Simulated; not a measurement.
# BP as a strained film

Method: DFT PBE, scalar-relativistic, plane waves, PAW. Settings: 420 eV cutoff, 12×12×6 k-mesh, Gaussian smearing of 0.02 eV, no spin polarisation.

Reference structure (relaxed):

```xyz
4
Lattice="3.1997 0.0000 0.0000 -1.5999 2.7711 0.0000 0.0000 0.0000 5.3056" Properties=species:S:1:pos:R:3 pbc="T T T"
B     1.5999    0.9237    2.6548
B     0.0000    1.8474    0.0020
P     1.5999    0.9237    4.6404
P     0.0000    1.8474    1.9876
```

The a-b plane is strained alike in both directions, as on a substrate, while c and the atoms relax within the symmetry that the strain leaves. Stress is positive in compression; energies are free energies at the smearing used, per atom.

```tsv
strain (%)	c (Å)	σ in plane (GPa)	ΔE (meV/atom)
-3.0	5.3255	15.51	32.20
-2.0	5.3182	9.92	14.00
-1.0	5.3116	4.76	3.43
+0.0	5.3056	0.00	0.00
+1.0	5.3002	-4.37	3.27
+2.0	5.2956	-8.37	12.80
+3.0	5.2915	-12.01	28.15
```

Q: Get the biaxial modulus twice, from the stresses and from the energies of the innermost pair.

A: From stress: M = −Δσ/Δε = (4.76 − (-4.37)) / 0.020 = 456 GPa. Two in-plane directions each store σε/2, so the energy density is Mε²: M = (mean ΔE)/(V ε²) = 3.35 meV / (11.761 Å³ × 0.010²) × 0.16022 GPa Å³/meV = 456 GPa. The two agree.

Q: How well does Mε², with M from the stresses, predict the outermost points?

A: 30.2 meV predicted against 32.2 computed at -3.0 %; 30.2 meV predicted against 28.1 computed at +3.0 %. Compression costs more than stretching, the usual sign of bonds that stiffen as they shorten.

Q: How does c respond, and up to what thickness can a film with 1 % or 2 % misfit stay coherent on a thick substrate?

A: c answers with ε_c = −0.11 ε. In an isotropic solid that ratio is 2ν/(1 − ν), so ν = r/(2 + r) = 0.05. A film of thickness h stores Mε²h per area, 45.6 mJ/m² per nm at 1 %. The Matthews–Blakeslee balance for pure edge misfit dislocations, h = b/(8πf(1 + ν)) × (ln(h/b) + 1), with b taken as the in-plane vector a = 3.20 Å, solved by iteration, gives 4.4 nm at f = 1 % and 1.6 nm at 2 %. This is an isotropic estimate in which the moduli cancel; the real Burgers vector, glide system, anisotropy and slow kinetics can shift it by a factor of a few, mostly upward.

This wurtzite form isn't the usual stable structure of the compound.

Run times: 14 of the runs behind this (inputs of 4 atoms) needed 5.4 to 48 s of wall time each (median 9.5 s), on one thread of Arm Neoverse V1. Of these: PBE single point, 5.4 s; PBE cell relaxation (6 runs), 28 to 48 s each. Launch command: `dft run input.yaml --threads 1 --pin off --max-ram 2560MiB --backend cpu --events-out ev --progress --plain --runs-dir out`. Each time covers all that its run computed. The hosts were shared, and the program was a development build.
